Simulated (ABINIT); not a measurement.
# HgS (Fm-3m) in ABINIT: reference runs

Reference runs on HgS: the cell as given.

Program: ABINIT 10.8.3 (patched build). These are calculated values, not measurements. Logs are shortened: lines on timing, memory, paths and dates and some standing lists are left out, and cuts for length are marked. The log counts tension as positive stress, the text compression.

**1. The crystal as given**

Symmetry: Fm-3m, No. 225, cubic system. Conventional cell: a = 5.582 Å, b = 5.582 Å, c = 5.582 Å, α = 90.00°, β = 90.00°, γ = 90.00°. Around Hg (site symmetry m-3m) lie 6 S at 2.79 Å. S (site symmetry m-3m) is surrounded by 6 Hg at 2.79 Å.

Measurements of this composition are mostly on another form, of space group No. 152.

**2. Single point, PBE**

run.abi reads:

```
pp_dirpath "./"
pseudos "Hg.GGA_PBE-JTH.xml, S.GGA_PBE-JTH.xml"

acell 3*1.0 Angstrom
rprim
     0.0000000000     2.7907650000     2.7907650000
     2.7907650000     0.0000000000     2.7907650000
     2.7907650000     2.7907650000     0.0000000000
ntypat 2
znucl 80 16
natom 2
typat 1 2
xcart
     0.0000000000     0.0000000000     0.0000000000
     5.2737815282     5.2737815282     5.2737815282

ecut 20.0
pawecutdg 40.0
pawxcdev 0

kptopt 1
ngkpt 8 8 8
nshiftk 1
shiftk 0.0 0.0 0.0

ixc 11

nband 13
occopt 3
tsmear 0.00183747

nstep 100
tolvrs 1.0e-9

iomode 3
prtwf 0
prtden 0
prteig 0
prtebands 0
enunit 2
```

Potentials or basis: JTH PAW PBE v2.0.

Command:

```sh
> abinit run.abi > log 2>&1
```

run.abo:

```text
.Version 10.8.3 of ABINIT
 Symmetries : space group Fm -3 m (#225); Bravais cF (face-center cubic)
================================================================================
 Values of the parameters that define the memory need of the present run
     intxc =       0    ionmov =       0      iscf =      17    lmnmax =      18
     lnmax =       6     mgfft =      30  mpssoang =       3    mqgrid =    3001
     natom =       2  nloc_mem =       2    nspden =       1   nspinor =       1
    nsppol =       1      nsym =      48    n1xccc =       1    ntypat =       2
    occopt =       3   xclevel =       2
       mpw =        1283          nfft =       27000          nkpt =          29
 PAW method is used; the additional fine FFT grid is defined by:
   mgfftf=        45    nfftf =     91125
================================================================================
================================================================================

--------------------------------------------------------------------------------
------------- Echo of variables that govern the present computation ------------
--------------------------------------------------------------------------------
 -outvars: echo values of preprocessed input variables --------
            acell      1.8897261259E+00  1.8897261259E+00  1.8897261259E+00 Bohr
              amu      2.00590000E+02  3.20660000E+01
             ecut      2.00000000E+01 Hartree
           enunit           2
              ixc          11
         kptrlatt        8    0    0      0    8    0      0    0    8
          kptrlen      5.96660269E+01
            natom           2
            nband          13
            ngfft          30      30      30
          ngfftdg          45      45      45
             nkpt          29
            nstep         100
             nsym          48
           ntypat           2
           occopt           3
        pawecutdg      4.00000000E+01 Hartree
         pawxcdev           0
           prtden           0
        prtebands           0
           prteig           0
            prtwf           0
            rprim      0.0000000000E+00  2.7907650000E+00  2.7907650000E+00
                       2.7907650000E+00  0.0000000000E+00  2.7907650000E+00
                       2.7907650000E+00  2.7907650000E+00  0.0000000000E+00
          spgroup         225
           tolvrs      1.00000000E-09
           tsmear      1.83747000E-03 Hartree
            typat      1  2
           useylm           1
           xangst      0.0000000000E+00  0.0000000000E+00  0.0000000000E+00
                       2.7907650000E+00  2.7907650000E+00  2.7907650000E+00
            xcart      0.0000000000E+00  0.0000000000E+00  0.0000000000E+00
                       5.2737815318E+00  5.2737815318E+00  5.2737815318E+00
             xred      0.0000000000E+00  0.0000000000E+00  0.0000000000E+00
                       5.0000000000E-01  5.0000000000E-01  5.0000000000E-01
            znucl       80.00000   16.00000

================================================================================

 chkinp: Checking input parameters for consistency.

================================================================================
== DATASET  1 ==================================================================

--- !DatasetInfo
iteration_state: {dtset: 1, }
dimensions: {natom: 2, nkpt: 29, mband: 13, nsppol: 1, nspinor: 1, nspden: 1, mpw: 1283, }
cutoff_energies: {ecut:  20.0, pawecutdg:  40.0, }
electrons: {nelect:   1.80000000E+01, charge:   0.00000000E+00, occopt:   3.00000000E+00, tsmear:   1.83747000E-03, }
meta: {optdriver: 0, ionmov: 0, optcell: 0, iscf: 17, paral_kgb: 0, }
...

 Exchange-correlation functional for the present dataset will be:
  GGA: Perdew-Burke-Ernzerhof functional - ixc=11
  J.P.Perdew, K.Burke, M.Ernzerhof, PRL 77, 3865 (1996)

 Real(R)+Recip(G) space primitive vectors, cartesian coordinates (Bohr,Bohr^-1):
 R(1)=  0.0000000  5.2737815  5.2737815  G(1)= -0.0948086  0.0948086  0.0948086
 R(2)=  5.2737815  0.0000000  5.2737815  G(2)=  0.0948086 -0.0948086  0.0948086
 R(3)=  5.2737815  5.2737815  0.0000000  G(3)=  0.0948086  0.0948086 -0.0948086
 Unit cell volume ucvol=  2.9335696E+02 bohr^3
 Angles (23,13,12)=  6.00000000E+01  6.00000000E+01  6.00000000E+01 degrees

 Coarse grid specifications (used for wave-functions):

 getcut: wavevector=  0.0000  0.0000  0.0000  ngfft=  30  30  30
         ecut(hartree)=     20.000   => boxcut(ratio)=   2.00026

 Fine grid specifications (used for densities):

 getcut: wavevector=  0.0000  0.0000  0.0000  ngfft=  45  45  45
         ecut(hartree)=     40.000   => boxcut(ratio)=   2.07215

[... 51 lines left out ...]
  sigma(1 1)=  1.81061714E-05  sigma(3 2)=  0.00000000E+00
  sigma(2 2)=  1.81061714E-05  sigma(3 1)=  0.00000000E+00
  sigma(3 3)=  1.81061714E-05  sigma(2 1)=  0.00000000E+00

--- !ResultsGS
iteration_state: {dtset: 1, }
comment   : Summary of ground state results
lattice_vectors:
- [  0.0000000,   5.2737815,   5.2737815, ]
- [  5.2737815,   0.0000000,   5.2737815, ]
- [  5.2737815,   5.2737815,   0.0000000, ]
lattice_lengths: [   7.45825,    7.45825,    7.45825, ]
lattice_angles: [ 60.000,  60.000,  60.000, ] # degrees, (23, 13, 12)
lattice_volume:   2.9335696E+02
convergence: {deltae:  3.384E-11, res2:  9.278E-10, residm:  3.624E-06, diffor: null, }
etotal    :  -5.25414319E+01
entropy   :   0.00000000E+00
fermie    :   1.63841563E-01
cartesian_stress_tensor: # hartree/bohr^3
- [  1.81061714E-05,   0.00000000E+00,   0.00000000E+00, ]
- [  0.00000000E+00,   1.81061714E-05,   0.00000000E+00, ]
- [  0.00000000E+00,   0.00000000E+00,   1.81061714E-05, ]
pressure_GPa:  -5.3270E-01
xred      :
- [  0.0000E+00,   0.0000E+00,   0.0000E+00, Hg]
- [  5.0000E-01,   5.0000E-01,   5.0000E-01,  S]
cartesian_forces: # hartree/bohr
- [ -0.00000000E+00,  -0.00000000E+00,  -0.00000000E+00, ]
- [ -0.00000000E+00,  -0.00000000E+00,  -0.00000000E+00, ]
force_length_stats: {min:   0.00000000E+00, max:   0.00000000E+00, mean:   0.00000000E+00, }
...

 Integrated electronic density in atomic spheres:
 ------------------------------------------------
 Atom  Sphere_radius  Integrated_density
    1        2.40020          9.86855448
    2        1.90380          3.48548845

================================================================================

 ----iterations are completed or convergence reached----

 Mean square residual over all n,k,spin=   96.734E-10; max=  36.237E-07
 reduced coordinates (array xred) for    2 atoms
       0.000000000000      0.000000000000      0.000000000000
       0.500000000000      0.500000000000      0.500000000000
 rms dE/dt=  0.0000E+00; max dE/dt=  0.0000E+00; dE/dt below (all hartree)
    1       0.000000000000      0.000000000000      0.000000000000
    2       0.000000000000      0.000000000000      0.000000000000

 cartesian coordinates (angstrom) at end:
    1      0.00000000000000     0.00000000000000     0.00000000000000
    2      2.79076500000000     2.79076500000000     2.79076500000000

 cartesian forces (hartree/bohr) at end:
    1     -0.00000000000000    -0.00000000000000    -0.00000000000000
    2     -0.00000000000000    -0.00000000000000    -0.00000000000000
 frms,max,avg= 0.0000000E+00 0.0000000E+00   0.000E+00  0.000E+00  0.000E+00 h/b

 cartesian forces (eV/Angstrom) at end:
    1     -0.00000000000000    -0.00000000000000    -0.00000000000000
    2     -0.00000000000000    -0.00000000000000    -0.00000000000000
 frms,max,avg= 0.0000000E+00 0.0000000E+00   0.000E+00  0.000E+00  0.000E+00 e/A
 length scales=  1.889726125908  1.889726125908  1.889726125908 bohr
              =  1.000000000000  1.000000000000  1.000000000000 angstroms
 Fermi (or HOMO) energy (hartree) =   0.16384   Average Vxc (hartree)=  -0.37112
 Eigenvalues (hartree) for nkpt=  29  k points:
 kpt#   1, nband= 13, wtk=  0.00195, kpt=  0.0000  0.0000  0.0000 (reduced coord)
  -0.31954   -0.06265   -0.06265   -0.06265   -0.06243   -0.06243    0.11883    0.11883
   0.11883    0.13093    0.51489    0.51489    0.51489
      occupation numbers for kpt#   1
   2.00000    2.00000    2.00000    2.00000    2.00000    2.00000    2.00000    2.00000
   2.00000    2.00000    0.00000    0.00000    0.00000
 prteigrs : prtvol=0 or 1, do not print more k-points.

 Fermi (or HOMO) energy (eV) =   4.45836   Average Vxc (eV)= -10.09857
 Eigenvalues (   eV  ) for nkpt=  29  k points:
 kpt#   1, nband= 13, wtk=  0.00195, kpt=  0.0000  0.0000  0.0000 (reduced coord)
  -8.69503   -1.70475   -1.70475   -1.70475   -1.69894   -1.69894    3.23360    3.23360
   3.23360    3.56292   14.01090   14.01090   14.01090
 prteigrs : prtvol=0 or 1, do not print more k-points.

--- !EnergyTerms
iteration_state     : {dtset: 1, }
comment             : Components of total free energy in Hartree
kinetic             :  1.49844923490156E+01
hartree             :  8.87069486297043E+00
xc                  : -6.88299916040107E+00
Ewald energy        : -4.65603619927089E+01
psp_core            :  2.82295649287957E+00
local_psp           : -2.78267620792016E+01
PAW spherical_terms :  2.05091249988150E+00
internal            : -5.25410670275644E+01
'-kT*entropy'       : -3.28563313180598E-04
total_energy        : -5.25413955908776E+01
total_energy_eV     : -1.42972420932625E+03
...

--- !EnergyTermsDC
iteration_state     : {dtset: 1, }
comment             : '"Double-counting" decomposition of free energy'
band_energy         : -7.59893605732991E-01
Ewald energy        : -4.65603619927089E+01
psp_core            :  2.82295649287957E+00
xc_dc               : -8.09023336542276E+00
PAW spherical_terms :  4.64291477897758E-02
internal            : -5.25411033231953E+01
'-kT*entropy'       : -3.28563313180598E-04
total_energy_dc     : -5.25414318865085E+01
total_energy_dc_eV  : -1.42972519698068E+03
...

--- !EnergyTermsWithPAWCore
iteration_state     : {dtset: 1, }
comment             : 'Components of total free energy, including PAW core contributions'
Total energy        : -2.00219121280353E+04
Total energy DC     : -2.00219121643309E+04
Total energy (eV)   : -5.44823984299060E+05
Total energy DC (eV): -5.44823985286715E+05
...

 Cartesian components of stress tensor (hartree/bohr^3)
  sigma(1 1)=  1.81061714E-05  sigma(3 2)=  0.00000000E+00
  sigma(2 2)=  1.81061714E-05  sigma(3 1)=  0.00000000E+00
  sigma(3 3)=  1.81061714E-05  sigma(2 1)=  0.00000000E+00

-Cartesian components of stress tensor (GPa)         [Pressure= -5.3270E-01 GPa]
- sigma(1 1)=  5.32701955E-01  sigma(3 2)=  0.00000000E+00
- sigma(2 2)=  5.32701955E-01  sigma(3 1)=  0.00000000E+00
- sigma(3 3)=  5.32701955E-01  sigma(2 1)=  0.00000000E+00

== END DATASET(S) ==============================================================
================================================================================

 -outvars: echo values of variables after computation  --------
            acell      1.8897261259E+00  1.8897261259E+00  1.8897261259E+00 Bohr
           etotal     -5.2541431887E+01
            fcart     -0.0000000000E+00 -0.0000000000E+00 -0.0000000000E+00
                      -0.0000000000E+00 -0.0000000000E+00 -0.0000000000E+00
            rprim      0.0000000000E+00  2.7907650000E+00  2.7907650000E+00
                       2.7907650000E+00  0.0000000000E+00  2.7907650000E+00
                       2.7907650000E+00  2.7907650000E+00  0.0000000000E+00
           strten      1.8106171449E-05  1.8106171449E-05  1.8106171449E-05
                       0.0000000000E+00  0.0000000000E+00  0.0000000000E+00
           xangst      0.0000000000E+00  0.0000000000E+00  0.0000000000E+00
                       2.7907650000E+00  2.7907650000E+00  2.7907650000E+00
             xred      0.0000000000E+00  0.0000000000E+00  0.0000000000E+00
                       5.0000000000E-01  5.0000000000E-01  5.0000000000E-01
 Calculation completed.
```

Wall time 21 s (1 thread of Arm Neoverse V2, shared host); peak memory 0.11 GiB.

Results:

```yaml
Free_energy: -1429.7252 eV
Pressure: -0.5 GPa
Band_gap_on_the_k_mesh: none (metal or under the smearing width)
Valence_electrons_inside_the_program's_atomic_spheres: Hg 9.87; S 3.49
```

Levels at points of the mesh, in eV from the Fermi level:
```csv
k point,band 6,band 7,band 8,band 9,band 10,band 11,band 12,band 13
"(0.00, 0.00, 0.00)",-6.16,-1.22,-1.22,-1.22,-0.90,9.55,9.55,9.55
"(0.50, 0.00, 0.00)",-5.84,-4.83,0.11,0.11,3.19,4.71,5.61,5.61
"(0.50, 0.50, 0.00)",-5.17,-4.31,-2.44,-2.44,-1.64,6.70,8.98,10.52
```

The run has no spin-orbit coupling, so splittings on Hg are missing.
